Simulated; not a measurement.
Level of theory: DFT PBE, scalar-relativistic, plane waves, PAW. Settings: cutoff 420 eV, Γ-centred meshes spaced at most about 0.3 Å⁻¹, and about 0.25 Å⁻¹ or finer for metals (2π included), Gaussian smearing. No spin polarisation in the final relaxations.

All energies are static (0 K, no zero-point motion).

Two relaxed structures of InP3:

A.

```
CELL_PARAMETERS angstrom
4.46979 0.00000 0.00000
0.00000 4.46979 0.00000
0.00000 0.00000 5.82737
ATOMIC_POSITIONS crystal
In 0.00000 0.00000 0.50000
P 0.50000 0.00000 0.00000
P 0.00000 0.50000 0.00000
P 0.00000 0.00000 0.00000
```

B.

```
CELL_PARAMETERS angstrom
2.63882 0.00000 0.00000
0.00000 5.36273 0.00000
0.00000 0.00000 7.98166
ATOMIC_POSITIONS crystal
In 0.00000 0.00000 0.00000
P 0.00000 0.50000 0.00000
P 0.00000 0.00000 0.37152
P 0.00000 0.00000 0.62848
```

**Question.** Which is lower in energy, and by how much?

**Answer.** B is lower, by 143 meV/atom. A has space group P4/mmm (No. 123), 29.1 Å³/atom and no gap on its mesh; B has space group Pmmm (No. 47), 28.2 Å³/atom and no gap. Counting P atoms around In (those within 1.25 times the shortest such distance or 1.15 times the sum of covalent radii; a plus sign parts nearer from farther groups), A has In 2 and B has In 2+2. A holds P–P nets (shortest 2.23 Å); B holds P–P pairs (shortest 2.05 Å). The denser one is the lower, and pressure would at first widen the difference. Even the lower one lies +0.64 eV/atom against the reference forms of the elements (uncorrected), so neither is stable at this level. In A, In has 2 P at 2.91 Å; around P on a site of symmetry mmm lie 2 P at 2.23 Å; P on a site of symmetry 4/mmm is surrounded by 4 P at 2.23 Å and 2 In at 2.91 Å. In B, In has 2 In at 2.64 Å, 2 P at 2.68 Å and 2 P at 2.97 Å; around P on a site of symmetry mmm lie 2 P at 2.64 Å and 2 In at 2.68 Å; around P on a site of symmetry mm2 lie 1 P at 2.05 Å, 2 P at 2.64 Å and 1 In at 2.97 Å. Both come from invented guesses. A third cell relaxed alike, in R-3m (a cell as deposited in COD), lies 0.73 eV/atom below the lower of the two.

Cells relaxed within their symmetry can be saddle points.

B wins only a contest between two strained arrangements. Phosphorus normally forms three directional bonds in a pyramid, leaving room for a lone pair. A instead forces it into a flat net with straight P–P–P links; the 2.23 Å contacts are of ordinary single-bond length, but the angles are wrong, and indium is held only by long, weak contacts at 2.91 Å. B gains a short P–P pair with probable multiple-bond character and a closer In–P contact, which together may account for its lower energy. It pays for this along its short axis, where one repeat of 2.64 Å must serve both indium and phosphorus: it squeezes the In–In contacts and stretches the P–P ones well beyond a normal bond.

The much lower R-3m cell suggests that both guesses miss the bonding InP3 prefers, probably a layered network with pyramidal phosphorus. That cell also falls slightly below the elements, but its stability against decomposition into InP and phosphorus remains untested.

Run times: 3 of the runs behind this (PBE cell relaxation; inputs of 4 to 8 atoms) took 43 s to 1.8 min of wall time each, on one thread of Intel Xeon Platinum 8488C (Sapphire Rapids). Launch command: `dft run input.yaml --threads 1 --pin off --max-ram 2560MiB --backend cpu --events-out ev --progress --plain --runs-dir out`. The hosts were shared, so the times are rough. The program was a development build.
